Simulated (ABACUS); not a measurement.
Runs of ABACUS 3.10.1 on Mg2Ge. Symmetry: Fm-3m, No. 225, cubic system. The conventional cell has a = 6.378 Å, b = 6.378 Å, c = 6.378 Å, α = 90.00°, β = 90.00°, γ = 90.00°. Ge (site symmetry m-3m) has 8 Mg at 2.76 Å as nearest neighbours. Around Mg (site symmetry -43m) lie 4 Ge at 2.76 Å. 

```tsv
task	level	potentials or basis	cell	k mesh	cutoff (eV)	max steps of the relaxation	force threshold	optimiser	stress threshold	SCF threshold on the density	mesh quality	gap on the mesh (eV)	pressure (GPa)	relaxed volume (Å³/atom)
relaxation of cell and atoms	PBE	PseudoDojo NC SR 0.5 PBE stringent, DZP LCAO (the cutoffs set its grid)	relaxed	6 × 6 × 6	1687	60	0.01 eV/Å	cg	1 kbar	1e-07	not flagged	-	0.0	22.29
single point	PBE	PseudoDojo NC SR 0.5 PBE stringent, DZP LCAO (the cutoffs set its grid)	as given	6 × 6 × 6	1687	-	-	-	-	1e-07	not flagged	0.47	(b)	-
relaxation of cell and atoms	LDA	PseudoDojo NC SR 0.4.1 LDA standard, plane waves	relaxed	6 × 6 × 6	1143	-	0.01 eV/Å	ASE BFGSLineSearch	-	1e-08	not flagged	0.09	0.0	(a)
single point	revTPSS	SG15 ONCV 1.2 PBE, plane waves	as given	4 × 4 × 4	1320	-	-	-	-	1e-08	coarse	-	0.6	-
single point	LDA	PseudoDojo NC SR 0.4.1 LDA standard, plane waves	as given	6 × 6 × 6	1143	-	-	-	-	1e-08	not flagged	0.13	-2.3	-
```

Alike in all rows: no spin polarisation; smearing fermi-dirac 0.05 eV.

Task: Estimate the missing entries.

Result: (a) 20.69; (b) 1.7.

Caveats: some runs use coarse meshes; the atomic orbitals were generated for these runs and aren't a published set (some runs); the basis of atomic orbitals isn't converged, which shifts pressures, moduli and gaps (some runs); the potentials were made for another functional, which shifts forces and pressure (some runs).

A k mesh can miss the band edges, and the runs leave out spin-orbit coupling on Ge.

The runs don't all hold the same shells in valence.

Wall time of the runs with 3 atoms in the input: PBE band structure, 10 s; LDA band structure, 17 s; PBE cell relaxation, 22 s; revTPSS band structure, 28 s; LDA cell relaxation, 43 s. They ran on 4 MPI ranks of AMD EPYC 7R43 (Zen 3) or Intel Xeon Platinum 8488C (Sapphire Rapids). This isn't a like-for-like benchmark. The hosts were shared with other jobs.
